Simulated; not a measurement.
TiNI (started from an entry of an open crystallographic database), relaxed with r2SCAN+rVV10. It is orthorhombic, Pmmn (No. 59); conventional cell a = 3.523 Å, b = 3.928 Å, c = 9.021 Å, 20.81 Å³ an atom. Ti is surrounded by 4 N at 2.00–2.03 Å and 2 I at 2.81 Å and 4 Ti at 2.99 Å; I is surrounded by 2 Ti at 2.81 Å; N is surrounded by 4 Ti at 2.00–2.03 Å.

The axes x, y and z are those of this cell:
```
CELL_PARAMETERS angstrom
3.52322 0.00000 0.00000
0.00000 3.92786 0.00000
0.00000 0.00000 9.02117
ATOMIC_POSITIONS crystal
Ti 0.00000 0.50000 0.07775
Ti 0.50000 0.00000 0.92225
I 0.50000 0.50000 0.32058
I 0.00000 0.00000 0.67942
N 0.50000 0.50000 0.96596
N 0.00000 0.00000 0.03404
```

Unstrained: The HSE06 gap is direct at Γ: 0.557 eV. Meshes: HSE06 4×4×2. Strains are changes of length per length, and xy shears are angles. After each strain the atoms were relaxed again with r2SCAN+rVV10 within the symmetry that the strain leaves, so tilts or polar shifts that break it weren't tested; points keep the names that they have in the unstrained zone. Calculated for a static, non-magnetic cell.

Q: For epitaxial +3.71 % in the xy plane, how far does the free direction move, and what happens to the gap?

A: The normal strain at zero normal stress is -2.65 %, 0.72 of the in-plane strain with the sign turned. HSE06: the gap goes from 0.557 to 0.597 eV (+0.040 eV).

Q: Estimate what isotropic -3.03 % on every length does to the gap.

A: HSE06: the gap goes from 0.557 to 0.503 eV (-0.054 eV).

Q: Estimate what xy shear, engineering strain (angle) +3.73 % does to the gap.

A: HSE06: the gap goes from 0.557 to 0.542 eV (-0.015 eV).

Spin-orbit coupling is left out, which matters wherever the heavy atoms make up the band edges.

The meshes of the hybrids are coarse, so their gaps aren't converged to the digits shown.

Time and hardware: 4 timed runs behind this (HSE06 single point; inputs of 6 atoms) needed 86 s to 1.9 min of wall time each, on 4 threads of Arm Neoverse V1. Launch command: `dft run input.yaml --threads 4 --pin off --max-ram 4608MiB --backend cpu --events-out ev --progress --plain --runs-dir out`. The hosts were shared with other jobs. The program was a development build.
